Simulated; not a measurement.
A run on SiO2 that went wrong

Someone meant to compute SiO2 with PBE, plane waves and PAW and wrote this input.

```yaml
crystal:
  lattice:
    - [4.2573816869, -2.4585013378, 0.0]
    - [4.2573816869, 2.4585013378, 0.0]
    - [0.0, 0.0, 5.407]
  atoms:
    - { symbol: Si, position: [0.4701, 0.0, 0.1667] }
    - { symbol: Si, position: [0.52995, 0.47005, 0.5] }
    - { symbol: Si, position: [0.0, 0.5299, 0.8333] }
    - { symbol: O, position: [0.2671, 0.5861, 0.7147] }
    - { symbol: O, position: [0.8536, 0.4137, 0.6193] }
    - { symbol: O, position: [0.5863, 0.1464, 0.3807] }
    - { symbol: O, position: [0.146, 0.2679, 0.0493] }
    - { symbol: O, position: [0.4139, 0.7329, 0.2853] }
    - { symbol: O, position: [0.7321, 0.854, 0.9507] }
basis:
  ecutwfc: 420
kpoints:
  mp_grid: { grid: [6, 6, 4] }
hamiltonian:
  xc: gga
scf:
  occupations: { method: gaussian, width: 0.02 }
output:
  forces: true
  stress: true
  eigenvalues: true
```

Command:

```bash
dft run input.yaml --threads 2 --pin off --max-ram 5120MiB --backend cpu --events-out ev --progress --plain --runs-dir out
```

From the log:

```text
Error: YAML parse error: error: line 21 column 7: hamiltonian.xc: unknown variant `gga`, expected one of `lda`, `lda-pw`, `pw92`, `pbe`, `pbesol`, `rpbe`, `revpbe`, `blyp`, `pbe0`, `revpbe0`, `b3lyp`, `b3lyp5`, `hse06`, `wpbeh`, `hiss`, `lc_wpbe`, `cam_b3lyp`, `hf`, `r2scan`, `r2scanh`, `r2scan0`, `r2scan50`
  --> <input>:21:7
   |
19 |   mp_grid: { grid: [6, 6, 4] }
20 | hamiltonian:
21 |   xc: gga
   |       ^ hamiltonian.xc: unknown variant `gga`, expected one of `lda`, `lda-pw`, `pw92`, `pbe`, `pbesol`, `rpbe`, `revpbe`, `blyp`, `pbe0`, `revpbe0`, `b3lyp`, `b3lyp5`, `hse06`, `wpbeh`, `hiss`, `lc_wpbe`, `cam_b3lyp`, `hf`, `r2scan`, `r2scanh`, `r2scan0`, `r2scan50`
22 | scf:
23 |   occupations: { method: gaussian, width: 0.02 }
   |
```

Problem. Why did this happen?

Solution. The fault is a functional's name that the program doesn't know. The name isn't in the program's list. The cure is a listed name.

Mended input, as a difference:

```diff
 hamiltonian:
-  xc: gga
+  xc: pbe
```

The mended run converges, with a pressure of 6.99 GPa, a largest force of 0.414 eV/Å, a gap on the mesh of 5.99 eV.

The mended run took 20 s on 2 threads of Intel(R) Xeon(R) Processor @ 2.50GHz (Skylake/Cascade Lake) (shared host), peak memory 0.45 GiB.